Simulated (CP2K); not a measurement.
**CoH under changes of volume**

One of the cells (6.260 Å³/atom); the others are scaled copies at fixed shape and fractional positions:

```
Co H
1.0
     2.60634    0.00000    0.00000
     1.30317    2.25716    0.00000
     1.30317    0.75239    2.12807
Co H
1 1
Direct
  0.00000 0.00000 0.00000
  0.50000 0.50000 0.50000
```

The cell comes from a database or a generator and needn't be the stable form of this composition.

- Program: CP2K 2026.2
- Functional: PBE
- Potentials or basis: POTENTIAL_UZH Co GTH-PBE-q17, H GTH-PBE-q1; TZVP-MOLOPT-PBE-GTH basis
- Density cutoff: 11565 eV
- k mesh: 12 × 12 × 12
- Occupations: fermi-dirac, width 0.05 eV
- Spin: collinear spin, ferromagnetic start
- Starting moments: [2.0, 0.0] μB

```csv
volume (Å³/atom),energy over the lowest point (meV/atom),pressure (GPa),moment (μB per cell)
5.884,?,?,?
6.009,15.20,14.3,1.18
6.134,6.26,8.9,1.20
6.260,1.32,4.1,1.22
6.385,0.00,-0.2,1.24
6.510,1.78,-3.9,1.27
6.635,6.17,-7.0,1.32
```

What does the run at 5.884 Å³/atom give?

Energy over the lowest point 28.60 meV/atom; pressure 20.3 GPa; moment 1.16 μB per cell.

Worked out: A Birch-Murnaghan fit of order 3 (a polynomial in V^(-2/3)) to the other rows has its minimum at 6.37 Å³/atom with B0 = V·E''(V) = 203 GPa and B' = 6.2. It gives 28.85 meV/atom at 5.884 Å³/atom, against the run's 28.60, and -dE/dV = 20.8 GPa, against 20.3. A parabola through the other rows of the moment, of slope 0.0218 μB per Å³/atom there, extrapolates to 1.18 μB, against the run's 1.16.

Energies are extrapolated to zero smearing.

Caveats: the basis of atomic orbitals isn't converged, which shifts pressures, moduli and gaps.

Cost: 7 timed runs behind this (PBE single point; inputs of 2 atoms) needed 2.1 to 5 min of wall time each (median 2.6 min), on 2 threads of Arm Neoverse V2. Launch command: `OMP_NUM_THREADS=2 cp2k.psmp -i coh_eos.inp -o coh_eos.out`. The hosts were shared, so the times are rough.
